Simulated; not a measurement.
BN:

```
CELL_PARAMETERS angstrom
2.49824 0.00000 0.00000
-1.24912 2.16354 0.00000
0.00000 0.00000 6.63570
ATOMIC_POSITIONS crystal
N 0.66667 0.33333 0.25000
N 0.33333 0.66667 0.75000
B 0.66667 0.33333 0.75000
B 0.33333 0.66667 0.25000
```

* Program: an electronic-structure code
* Task: relaxation of cell and atoms
* Functional: PBE
* Potentials or basis: built-in PAW
* Cutoff: 420 eV (not typed: the program's choice for these potentials)
* k mesh: 12 × 12 × 4
* Occupations: fermi-dirac, width 0.05 eV
* Spin: no spin polarisation

At the start: volume 8.97 Å³/atom.

**Question.** Where does the relaxation end?

**Answer.** It ends after 28 steps and the volume is 11.44 Å³/atom (+27.6 %); space group P6_3/mmc (No. 194, to 0.05 Å).

The path:
```tsv
step	energy change (eV)	largest force (eV/Å)	volume (Å³)
1	0.0000	0.0000	35.87
2	-0.0189	0.0000	37.88
3	-0.0184	0.0000	38.67
4	-0.0183	0.0000	38.68
5	-0.0388	0.0000	38.68
6	-0.0409	0.0000	39.81
7	-0.0375	0.0000	40.91
8	-0.0516	0.0000	40.91
9	-0.0503	0.0000	41.88
10	-0.0482	0.0000	42.46
11	-0.0561	0.0000	42.46
12	-0.0543	0.0000	43.23
13	-0.0531	0.0000	43.54
14	-0.0578	0.0000	43.54
15	-0.0560	0.0000	44.14
16	-0.0554	0.0000	44.31
17	-0.0585	0.0000	44.31
18	-0.0574	0.0000	44.70
19	-0.0568	0.0000	44.87
20	-0.0589	0.0000	44.87
21	-0.0582	0.0000	45.12
22	-0.0576	0.0000	45.30
23	-0.0591	0.0000	45.30
24	-0.0591	0.0000	45.30
25	-0.0585	0.0000	45.48
26	-0.0592	0.0000	45.48
27	-0.0583	0.0000	45.75
28	-0.0592	0.0000	45.75
```

Final structure:
```yaml
crystal:
  lattice:
    - [2.51217, 0.00000, 0.00000]
    - [-1.25609, 2.17561, 0.00000]
    - [0.00000, 0.00000, 8.37059]
  atoms:
    - { symbol: N, position: [0.66667, 0.33333, 0.25000] }
    - { symbol: N, position: [0.33333, 0.66667, 0.75000] }
    - { symbol: B, position: [0.66667, 0.33333, 0.75000] }
    - { symbol: B, position: [0.33333, 0.66667, 0.25000] }
```

Caveat: the volume moved by over 15 %; the plane-wave basis is chosen anew once the cell has moved, so the energies of steps on either side of that aren't comparable; the pressure holds a Pulay correction of +0.5 GPa for the finite cutoff; this functional lacks dispersion, which binds the layers, so the pressure and a relaxed spacing across them are unreliable, and here the layers came unbound; the volume moved by +28 % from the deposited cell, more than functionals usually miss.

Timing: the PBE cell relaxation behind this (4 atoms in its input) took 53 s on 2 threads of Intel Xeon at 2.5 GHz (Skylake/Cascade Lake), with a peak memory of 0.36 GiB. The command was `dft run input.yaml --threads 2 --pin off --max-ram 5632MiB --backend cpu --events-out ev --progress --plain --runs-dir out`. The host was shared, and the program was a development build.
